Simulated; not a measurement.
CsAgF3 squeezed and stretched

A database entry relaxed whole under r2SCAN (I4/mcm):

```xyz
10
Lattice="-3.1768 3.1768 4.3525 3.1768 -3.1768 4.3525 3.1768 3.1768 -4.3525" Properties=species:S:1:pos:R:3 pbc="T T T"
Cs    0.0000    0.0000    2.1763
Cs    0.0000    0.0000    6.5288
Ag    0.0000    3.1768    0.0000
Ag    3.1768    0.0000    0.0000
F     1.4815    4.6583    0.0000
F     1.6952    1.4815    0.0000
F     1.6952   -1.4815    4.3525
F     1.4815    1.6952    4.3525
F     0.0000    3.1768    2.1763
F     3.1768    0.0000    2.1763
```

The cell was scaled uniformly, its shape held, and the atoms relaxed at each volume with plane-wave PAW DFT (r2SCAN, 500 eV, 8×8×8 Γ-centred mesh, fermi-dirac occupations of width 0.100 eV; no spin, no spin-orbit coupling). One row is withheld.

```csv
volume (Å³/atom),energy over the lowest (meV/atom),pressure (GPa)
16.516,11.9,3.89
16.867,5.0,2.39
17.219,1.2,1.13
17.570,0.0,0.02
17.921,1.1,-0.91
18.273,?,?
18.624,8.7,-2.38
```

Question: Fit the pressures of the other rows to the third-order Birch-Murnaghan form.

Answer: With f = [(V₀/V)^(2/3) − 1]/2 and P = 3B₀f(1 + 2f)^(5/2)[1 + 3(B₀′ − 4)f/2], least squares gives V₀ = 17.58 Å³ an atom, B₀ = 50.4 GPa and B₀′ = 6.9; the rows miss the fit by less than 0.01 GPa. The slope of the energies differs from these pressures by less than 0.05 GPa.

Question: What does the withheld row hold?

Answer: The fit gives -1.71 GPa at 18.273 Å³; the run gave -1.73 GPa and 4.1 meV an atom.

Caveats: the shape of the cell was held, so B₀ is an upper bound where the axes differ in stiffness; 0 K, fixed nuclei; the symmetry was kept, and this need not be the phase that is stable at 0 K; one mesh for all volumes; every run is gapless at this level; pressure is positive in compression.

Run times: 8 timed runs behind this (inputs of 10 atoms) needed 32 to 66 s of wall time each (median 52 s), on 4 threads of Intel Xeon 6975P-C (Granite Rapids). Launch command: `dft run input.yaml --threads 4 --pin off --max-ram 10240MiB --backend cpu --events-out ev --progress --plain --runs-dir out`. The hosts were shared, and the program was a development build.
